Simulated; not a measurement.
YIn: moving In off its site

YIn, Pm-3m, a = 3.810 Å (as given, not relaxed at this level: -2.4 GPa). The structure is a COD entry; whether it is the stable form wasn't checked. The program: r2SCAN, PAW, 500 eV, Γ-centred 12×12×12 mesh on 2 atoms, Gaussian smearing 0.15 eV; no spin polarisation.

```
Y In
1.0
     3.81000    0.00000    0.00000
     0.00000    3.81000    0.00000
     0.00000    0.00000    3.81000
Y In
1 1
Direct
  0.50000 0.50000 0.50000
  0.00000 0.00000 0.00000
```

Atom 2 (In) moves by x along the unit vector (-0.577, -0.577, -0.577), with its periodic images; all else is held. y is the free energy of the cell over the start, F the force along the path summed over the moved atoms. Symmetry makes y even in x.

| x (Å) | y (meV) | F (eV/Å) |
| --- | --- | --- |
| -0.3000 | ? | ? |
| -0.1500 | 30.1 | 0.41 |
| 0.0000 | 0.0 | 0.00 |
| 0.0375 | 1.9 | -0.10 |
| 0.0750 | 7.4 | -0.20 |
| 0.1125 | 16.8 | -0.30 |
| 0.1875 | 47.5 | -0.52 |
| 0.2250 | 69.2 | -0.64 |
| 0.2625 | 95.5 | -0.77 |

**Question.** Fit y = c2 x² + c4 x⁴ to the energies of the other rows, give the force constant, and predict energy and force of the missing row.

**Answer.** Least squares on the rows shown. y = 1314 x² + 1038 x⁴. The force constant is 2 c2 = 2.63 eV/Å², for the cell as given, at -2.4 GPa (for all images moving together, not for a lone atom). With two atoms in a cubic cell this is the optical mode at Γ (in a metal it hangs on mesh and smearing): ω = 521.5 √(2 c2/μ) = 119 cm⁻¹ for μ = 50.11 u. The force −dy/dx at the missing row is 0.90 eV/Å (computed 0.90). At x = -0.3000 the fit asked for gives 126.7 meV. The run gave 126.7 meV, the same to the digits shown.

Run times: 9 of the runs behind this (r2SCAN single point; inputs of 2 atoms) took 17 to 48 s of wall time each (median 30 s), on one thread of Arm Neoverse V1 or virtual AMD Turin (Zen 5). Launch command: `dft run input.yaml --threads 1 --pin off --max-ram 2560MiB --backend cpu --events-out ev --progress --plain --runs-dir out`. The hosts were shared, so the times are rough. The program was a development build.
